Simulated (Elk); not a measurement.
# MnPd: Kohn–Sham core eigenvalues

```yaml
crystal:
  lattice:
    - [2.87700, 0.00000, 0.00000]
    - [0.00000, 2.87700, 0.00000]
    - [0.00000, 0.00000, 3.58500]
  atoms:
    - { symbol: Mn, position: [0.00000, 0.00000, 0.00000] }
    - { symbol: Pd, position: [0.50000, 0.50000, 0.50000] }
```

Atoms are numbered in the order listed.

The conventional cell has a = 2.877 Å, b = 2.877 Å, c = 3.585 Å, α = 90.00°, β = 90.00°, γ = 90.00°. Around Mn (atom 1) lie 8 Pd at 2.71 Å and 4 Mn at 2.88 Å. Around Pd (atom 2) lie 8 Mn at 2.71 Å and 4 Pd at 2.88 Å.

The cell comes from COD entry 1522067, which wasn't checked; take it as a given geometry.

Runs of this kind can end on a higher state of the open shell or of the magnetic order, so this needn't be the ground state of the method.

All numbers below come from DFT, PBE, all-electron APW+lo, Dirac cores, scalar-relativistic bands (Elk 11.2.3 with local patches).

Sampling and basis: a Γ-centred 11×11×9 k mesh, Fermi–Dirac smearing of 0.0816 eV, R·Kmax = 8 on the mean sphere radius, lmax = 10, spin-polarised from start moments Mn1 up, ending with a cell moment of 4.35 μB; no run of a second program bears this one out, and levels, gaps and moments can depend on Elk's basis and start.

Levels are Kohn–Sham eigenvalues in eV below the Fermi level. Cores are solved by the Dirac equation on point nuclei, without Breit or QED terms; the bands are scalar-relativistic. These are initial-state values: measured binding energies are usually larger (except deep s levels of the heaviest atoms), while splittings and shifts carry over better.

Mn1 (sphere radius 2.26 bohr, 23.39 e inside): 1s 6421.6, 2s 736.88, 2p1/2 630.12, 2p3/2 619.69

Question: List the core levels of Pd2.

Answer: 1s 24152.7, 2s 3525.3, 2p1/2 3269.9, 2p3/2 3110.5, 3s 635.29, 3p1/2 534.48, 3p3/2 506.69, 3d3/2 328.27, 3d5/2 322.73.

Question: What are the spin–orbit splittings of the core shells of Mn1?

Answer: 2p 10.4 eV.

Timing: the Elk run behind this (2 atoms in its input) took 4 min of wall time on one thread (processor not recorded).
